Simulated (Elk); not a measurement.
An Elk run on YAu with settings drawn from a wide range, so not all are converged; totals and levels move with the basis, and no second program has checked them. Theory: DFT, LDA (von Barth-Hedin), all-electron APW+lo, Dirac cores, scalar-relativistic bands in Elk 11.2.3 with local patches. Elk's input is in atomic units.

Command: `OMP_NUM_THREADS=1 elk` The run took 52 s on 1 thread of Arm Neoverse V1, on a shared host, peak memory 0.12 GiB.

```
tasks
  0
  110
  115
  10
  21

xctype
  5

rgkmax
  7

gmaxvr
  16

lmaxapw
  12

lmaxo
  8

lmaxi
  3

nrmtscf
  2

nempty
  8

epspot
  1e-06

epsengy
  1e-05

maxscl
  100

swidth
  0.008

stype
  1

lradstp
  2

mixtype
  3

hmaxvr
  6

tforce
  .false.

lorbcnd
  .true.

sppath
  './'

avec
  6.68618084685 0.00000000000 0.00000000000
  0.00000000000 6.68618084685 0.00000000000
  0.00000000000 0.00000000000 6.68618084685

atoms
  2
  'Y.in'
  1
  0.500000000000 0.500000000000 0.500000000000   0.000 0.000 0.000
  'Au.in'
  1
  0.000000000000 0.000000000000 0.000000000000   0.000 0.000 0.000

ngridk
  6 6 6

wplot
  120 100 1
  -0.55 0.3

plot1d
  8 30
  0.0000000000 0.0000000000 0.0000000000
  0.0000000000 0.5000000000 0.0000000000
  0.5000000000 0.5000000000 0.0000000000
  0.0000000000 0.0000000000 0.0000000000
  0.5000000000 0.5000000000 0.5000000000
  0.0000000000 0.5000000000 0.0000000000
  0.5000000000 0.5000000000 0.5000000000
  0.5000000000 0.5000000000 0.0000000000
```

Muffin-tin radii in the species files: Au 2.66, Y 2.47 bohr.

Structure from Materials Project entry mp-11261 (possibly hypothetical), not relaxed further. The listed cell was then made from it by scaling, straining or moving an atom.

Spin–orbit coupling is left out, though it moves levels of the heavy atoms by tenths of an eV or more.

Problem. What does the run give?

Solution. It converged; total energy -22421.2736 Ha, charge error 0.0001 e; sphere charges Y1 36.55, Au2 78.00 e; gap none; Y1 core levels 1s 16829.6, 2s 2301.8, 2p1/2 2102.3, 2p3/2 2025.7, 3s 362.3, 3p1/2 288.9, 3p3/2 276.9, 3d3/2 147.2, 3d5/2 145.1 eV below the Fermi level; 17 SCF iterations.
